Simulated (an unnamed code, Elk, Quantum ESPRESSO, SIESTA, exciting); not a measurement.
**InP: programs and potentials compared**

```
In P
1.0
     0.00000    2.93050    2.93050
     2.93050    0.00000    2.93050
     2.93050    2.93050    0.00000
In P
1 1
Direct
  0.00000 0.00000 0.00000
  0.75000 0.75000 0.75000
```

Alike in all runs: task band structure; functional PBE; k mesh 8 × 8 × 8; occupations fermi-dirac, width 0.05 eV; no spin polarisation; no spin-orbit coupling. Pressure is positive in compression and, in plane waves, holds the error of the finite cutoff, which the unnamed code's Pulay term estimates and takes out. Gaps are the smaller of the mesh's and the band path's.

```
                                                                                   program and potentials  plane-wave cutoff (eV)                                                 notes  band gap (eV)  pressure (GPa)
                                                                                 Elk, all-electron APW+lo                       -                                                     -           0.71               -
                                                        Quantum ESPRESSO, PseudoDojo 0.4 SR PBE stringent                    1116               13 valence electrons an atom on average           0.71            3.35
                                                  unnamed, unnamed-code PAW (files of its older set among them)                     710               13 valence electrons an atom on average           0.71            3.35
                          exciting, all-electron LAPW+lo, shipped species files, valence relativity iora*                       -                                                     -           0.71               -
                                                          unnamed, all-electron LAPW, scalar-relativistic                       -                                                     -           0.71            3.34
SIESTA, files PseudoDojo sr-pbe-0.4.1-standard, DZP (energy shift 0.003 Ry; two zetas on semicore shells)                       -  atomic basis; 9 valence electrons an atom on average           0.86            3.61
```

The band gap spans 0.71 (Elk, all-electron APW+lo) to 0.86 eV (SIESTA, files PseudoDojo sr-pbe-0.4.1-standard, DZP (energy shift 0.003 Ry; two zetas on semicore shells)), with all-electron results at 0.71. The pressure spans 3.34 (unnamed code, all-electron LAPW, scalar-relativistic) to 3.61 GPa (SIESTA, files PseudoDojo sr-pbe-0.4.1-standard, DZP (energy shift 0.003 Ry; two zetas on semicore shells)), with all-electron results at 3.34. Rows in atomic bases carry the error of their basis and grid, which can be large.

The functional is the same throughout but for its coding, so the spread measures potentials, basis and numerics; runs on potential files found faulty are left out.

Wall-clock times with 2 atoms in the input: PBE band structure in the unnamed code (2 runs), 6.1 to 10 s each on 1 to 2 threads. The hosts were shared, and the unnamed code was a development build. The version of Quantum ESPRESSO was 7.5.
